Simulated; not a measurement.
**Property card for AsPRu**

Computed with an electronic-structure code, DFT r2SCAN, scalar-relativistic, plane waves, PAW.

Plane waves to 500 eV, a k mesh through Γ of 8×12×6 on the computed 6-atom cell and Gaussian smearing (0.02 eV); no spin polarisation.

The structure is relaxed at this level of theory with its symmetry kept. Whether it is the stable form of this composition wasn't checked.

```cif
data_structure
_symmetry_space_group_name_H-M 'P2/m'
_symmetry_Int_Tables_number 10
_cell_length_a 5.2778
_cell_length_b 2.9516
_cell_length_c 6.0589
_cell_angle_alpha 90.000
_cell_angle_beta 91.666
_cell_angle_gamma 90.000
_cell_volume 94.35
loop_
_atom_site_label
_atom_site_type_symbol
_atom_site_symmetry_multiplicity
_atom_site_Wyckoff_symbol
_atom_site_fract_x
_atom_site_fract_y
_atom_site_fract_z
_atom_site_occupancy
P1 P 2 m 0.16413 0.00000 0.37389 1
As1 As 2 n 0.67082 0.50000 0.13467 1
Ru1 Ru 1 h 0.50000 0.50000 0.50000 1
Ru2 Ru 1 a 0.00000 0.00000 0.00000 1
```

* Space group: P2/m (No. 10)
* Volume per atom: 15.72 Å³
* Formation energy from the elements' standard states (uncorrected): -0.529 eV/atom
* Generalised Kohn–Sham band gap: 0.31 eV, indirect from (-0.500, 0.146, -0.500) to (0.000, 0.232, 0.000)
* Löwdin character of the top 1 eV of the valence band: Ru 4d 57 %, As 4p 22 %, P 3p 16 %
* Löwdin character of the lowest 1 eV of the conduction band: Ru 4d 57 %, P 3p 21 %, As 4p 16 %
* Electron masses at the edge by Cartesian direction of the standard setting (m_e; degenerate bands sorted by energy; no spin-orbit coupling): x: 0.41; y: 0.75; z: 1.9
* Hole masses at the edge by Cartesian direction of the standard setting (m_e; degenerate bands sorted by energy; no spin-orbit coupling): x: 0.23; y: 0.27; z: 0.25
* Bader charges (e): P (2 in the cell) -0.13, As (2 in the cell) 0.02, Ru (1 in the cell) 0.14, Ru (1 in the cell) 0.08

Cost: 3 runs of about 9.3 core-minutes in all, on Arm Neoverse V2 (shared hosts).